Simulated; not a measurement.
LaP:

```
La P
1.0
     0.00000    3.01250    3.01250
     3.01250    0.00000    3.01250
     3.01250    3.01250    0.00000
La P
1 1
Direct
  0.00000 0.00000 0.00000
  0.50000 0.50000 0.50000
```

Base run:

| Property | Result |
| --- | --- |
| Program | unnamed code |
| Functional | PBEsol |
| Potentials or basis | all-electron PAW datasets made for the crystal |
| Cutoff | 260 eV (chosen from the basis error) |
| k mesh | 6 × 6 × 6 |
| Occupations | fermi-dirac, width 0.05 eV |
| Spin | no spin polarisation |

Its results: band gap on the k mesh none (metal or under the smearing width); pressure -1.6 GPa.

Task: The run is repeated on the same cell with these changes: functional from PBEsol to PBE0; cutoff from 260 eV (chosen from the basis error) to 290 eV (chosen from the basis error). What comes out?

Result: Band gap on the k mesh 0.66 eV, indirect (least direct gap 1.03 eV); pressure 1.1 GPa.

PBE0 gives the wider gap, since exact exchange removes part of the self-interaction.

Caveats: the k mesh is thin for a metal, which can move the energy by tens of meV per atom (some runs); the program warned that the printed levels may be off, so bands, gaps and densities of states are rough (some runs); spin-orbit coupling is left out, which moves the levels of the heavy elements (some runs).

A k mesh can miss the band edges.

Wall time of the runs with 2 atoms in the input: PBEsol single point, 2 s; PBE0 single point, 1.8 min. They ran on 2 threads of Arm Neoverse V1. Launch command: `dft run input.yaml --threads 2 --pin off --max-ram 8192MiB --backend cpu --events-out ev --progress --plain --runs-dir out`. The times give a sense of scale, and aren't a controlled comparison. The hosts were shared with other jobs. The program was a development build.
